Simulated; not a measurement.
Input and command of a calculation (plane waves; scalar-relativistic PAW potentials unless the input names others):

```yaml
crystal:
  lattice:
    - [4.970664016, 0.0, 0.0]
    - [-2.485332008, 4.3047213115, 0.0]
    - [0.0, 0.0, 27.1452816247]
  atoms:
    - { symbol: Rb, position: [0.6666666667, 0.3333333333, 0.2762911103] }
    - { symbol: Rb, position: [0.3333333333, 0.6666666667, 0.4254303701] }
    - { symbol: Rb, position: [0.6666666667, 0.3333333333, 0.5745696299] }
    - { symbol: Rb, position: [0.3333333333, 0.6666666667, 0.7237088897] }
basis:
  ecutwfc: 420
kpoints:
  mp_grid: { grid: [1, 1, 1] }
hamiltonian:
  xc: pbesol
scf:
  occupations: { method: gaussian, width: 0.1 }
  max_iter: 75
output:
  forces: true
  eigenvalues: true
  stress: true
efield:
  axis: 3
  dipole_correction: true
  ramp_width: 0.04
```

```bash
dft run input.yaml --threads 1 --pin off --max-ram 3072MiB --backend cpu --events-out ev --progress --plain --runs-dir out
```

Abridged log:
```
Basis set: ecut = 420 eV, 11365 PW (Γ), exchange–correlation on 72×72×384 points (8 copies of the dense FFT grid, shifted against one another)
Bands: 22, of which v1, the nominal top of the filled ones, is band 18 counted from 1 (17 counted from 0)
Symmetry: 6 space group operations
k-points: 1
SCF iter   1: F=—  HF=-12871.363113 eV  |F-HF|=—  |Δ(HF+E_count)|=         —  Δρ=1.96e-3  dr2=7.91e-1  ethr=1.77e-3  p=0.000 e·Å  D=6.44e-15 V/Å  ΔV_dip= 0.00 eV  dr2_dipole=1.93e-6  V_vac-E_F(+/−)=3.91/3.91 eV  ⟨swp⟩=8.0  Hψ=102  notcnv=0
efield: sawtooth ramp at fractional position 0.9800 (placed from the atoms, in the widest stretch of the axis that holds none; the zero of the levels goes with the place), width 0.0400; the density the first Hamiltonian is built on has a dipole p = 0.000 e·Å; the dipole correction subtracts the counter field D = 6.44e-15 V/Å, which shifts the + side's vacuum level by  0.00 eV against the − side's; the planar-averaged density in the ramp window peaks in size at 6.6e-5 e/Å³
SCF iter   2: F=—  HF=-12871.377331 eV  |F-HF|=—  |Δ(HF+E_count)|=   1.42e-2  Δρ=2.68e-3  dr2=2.06e0  ethr=1.77e-3  p=0.001 e·Å  D=1.70e-4 V/Å  ΔV_dip= 0.00 eV  dr2_dipole=1.32e-4  V_vac-E_F(+/−)=3.38/3.38 eV  ⟨swp⟩=2.0  Hψ=32  notcnv=0  recentre
SCF iter   3: F=—  HF=-12871.306958 eV  |F-HF|=—  |Δ(HF+E_count)|=   7.04e-2  Δρ=1.06e-3  dr2=2.45e-1  ethr=1.77e-3  p=-0.001 e·Å  D=-1.80e-4 V/Å  ΔV_dip=0.00 eV  dr2_dipole=2.94e-4  V_vac-E_F(+/−)=3.69/3.69 eV  ⟨swp⟩=2.0  Hψ=24  notcnv=0
SCF iter   4: F=—  HF=-12871.286378 eV  |F-HF|=—  |Δ(HF+E_count)|=   2.06e-2  Δρ=5.50e-4  dr2=5.96e-2  ethr=6.80e-4  p=0.007 e·Å  D=2.10e-3 V/Å  ΔV_dip=-0.06 eV  dr2_dipole=5.15e-2  V_vac-E_F(+/−)=3.42/3.48 eV  ⟨swp⟩=2.0  Hψ=24  notcnv=0
SCF iter   5: F=—  HF=-12871.285390 eV  |F-HF|=—  |Δ(HF+E_count)|=   9.88e-4  Δρ=6.19e-4  dr2=8.47e-2  ethr=1.65e-4  p=-0.008 e·Å  D=-2.50e-3 V/Å  ΔV_dip=0.07 eV  dr2_dipole=8.19e-2  V_vac-E_F(+/−)=3.37/3.31 eV  ⟨swp⟩=1.0  Hψ=22  notcnv=0
SCF iter   6: F=—  HF=-12871.283080 eV  |F-HF|=—  |Δ(HF+E_count)|=   2.31e-3  Δρ=2.43e-4  dr2=7.65e-3  ethr=1.65e-4  p=-0.002 e·Å  D=-6.52e-4 V/Å  ΔV_dip=0.02 eV  dr2_dipole=6.48e-3  V_vac-E_F(+/−)=3.34/3.33 eV  ⟨swp⟩=1.0  Hψ=30  notcnv=0
SCF iter   7: F=—  HF=-12871.283069 eV  |F-HF|=—  |Δ(HF+E_count)|=   1.08e-5  Δρ=9.60e-5  dr2=1.25e-3  ethr=2.13e-5  p=-0.001 e·Å  D=-3.12e-4 V/Å  ΔV_dip=0.01 eV  dr2_dipole=1.05e-3  V_vac-E_F(+/−)=3.25/3.24 eV  ⟨swp⟩=1.0  Hψ=22  notcnv=0
SCF iter   8: F=—  HF=-12871.283463 eV  |F-HF|=—  |Δ(HF+E_count)|=   3.94e-4  Δρ=4.60e-5  dr2=1.38e-4  ethr=3.46e-6  p=0.000 e·Å  D=9.48e-5 V/Å  ΔV_dip= 0.00 eV  dr2_dipole=1.42e-5  V_vac-E_F(+/−)=3.20/3.20 eV  ⟨swp⟩=2.0  Hψ=23  notcnv=0
SCF iter   9: F=—  HF=-12871.283584 eV  |F-HF|=—  |Δ(HF+E_count)|=   1.20e-4  Δρ=1.87e-5  dr2=1.18e-5  ethr=3.83e-7  p= 0.000 e·Å  D=-7.11e-6 V/Å  ΔV_dip=0.00 eV  dr2_dipole=1.50e-7  V_vac-E_F(+/−)=3.18/3.18 eV  ⟨swp⟩=2.0  Hψ=25  notcnv=0
SCF iter  10: F=—  HF=-12871.283706 eV  |F-HF|=—  |Δ(HF+E_count)|=   1.22e-4  Δρ=7.71e-6  dr2=4.01e-6  ethr=3.29e-8  p= 0.000 e·Å  D=-1.26e-6 V/Å  ΔV_dip=0.00 eV  dr2_dipole=2.17e-6  V_vac-E_F(+/−)=3.17/3.17 eV  ⟨swp⟩=2.0  Hψ=25  notcnv=0
SCF iter  11: F=—  HF=-12871.283709 eV  |F-HF|=—  |Δ(HF+E_count)|=   3.16e-6  Δρ=2.54e-6  dr2=4.86e-7  ethr=1.11e-8  p=0.000 e·Å  D=3.63e-6 V/Å  ΔV_dip= 0.00 eV  dr2_dipole=1.26e-7  V_vac-E_F(+/−)=3.17/3.17 eV  ⟨swp⟩=2.0  Hψ=25  notcnv=0
SCF iter  12: F=—  HF=-12871.283709 eV  |F-HF|=—  |Δ(HF+E_count)|=   1.84e-7  Δρ=1.03e-6  dr2=1.50e-7  ethr=1.35e-9  p= 0.000 e·Å  D=-3.07e-6 V/Å  ΔV_dip=0.00 eV  dr2_dipole=1.28e-7  V_vac-E_F(+/−)=3.17/3.17 eV  ⟨swp⟩=2.0  Hψ=23  notcnv=0
SCF iter  13: F=-12871.283709 eV  HF=-12871.283709 eV  |F-HF|=4.14e-8  |Δ(HF+E_count)|=   2.74e-8  Δρ=5.32e-7  dr2=4.39e-8  ethr=2.78e-10  p= 0.000 e·Å  D=-3.32e-7 V/Å  ΔV_dip=0.00 eV  dr2_dipole=3.48e-9  V_vac-E_F(+/−)=3.17/3.17 eV  ⟨swp⟩=7.0  Hψ=120  notcnv=0
SCF 1 converged in 13 iterations: F = -12871.283709 eV  dr2 = 4.39e-8
SCF converged after 13 iterations
Free energy (F): -12871.283709 eV
Harris-Foulkes:  -12871.283709 eV  (|F-HF|=4.14e-8)
Internal energy: -12871.283048 eV  (E = F + TS)
E sigma→0 (E₀):  -12871.283378 eV
Entropy (-TS):   -0.000661 eV (-0.165 meV/atom)
Fermi energy:    -0.775679 eV
Dipole field:    D = 0.000046 V/Å  (p = 0.000148 e·Å, saw-weighted, corrected)
Work function:   Φ+ = 3.1710 eV   Φ− = 3.1723 eV
Levels:          The Fermi level and band energies are counted from a zero that moves with the ramp; work functions are not
--- Forces (eV/Å), atoms counted from 1 ---
  atom   1  Rb     0.00000000     0.00000000     0.18962329
  atom   2  Rb     0.00000000     0.00000000    -0.13846079
  atom   3  Rb     0.00000000     0.00000000     0.13845843
  atom   4  Rb     0.00000000     0.00000000    -0.18962602
--- Stress (GPa, compression-positive) ---
       -0.277056       0.000000       0.000000
        0.000000      -0.277056       0.000000
        0.000000       0.000000      -0.479812
  P = ⅓ Tr σ = -0.3446 GPa (-3.446 kbar)
```

Problem. What is wrong with this input?

Solution. The fault is one k-point for a small cell (kpoints.mp_grid.grid: [9, 9, 1] → [1, 1, 1], the first being the value of the sound run). Setting it back cures it. The run converged all the same, with an energy at zero smearing 885 meV/atom below the reference's, pressure -0.34 GPa (averaged over a cell that holds vacuum), largest force 0.190 eV/Å, gap on the mesh 0.45 eV, so convergence alone doesn't show that an input is right. A reference run from the same start on usual settings converged with pressure -0.03 GPa (averaged over a cell that holds vacuum), largest force 0.014 eV/Å, no gap on the mesh.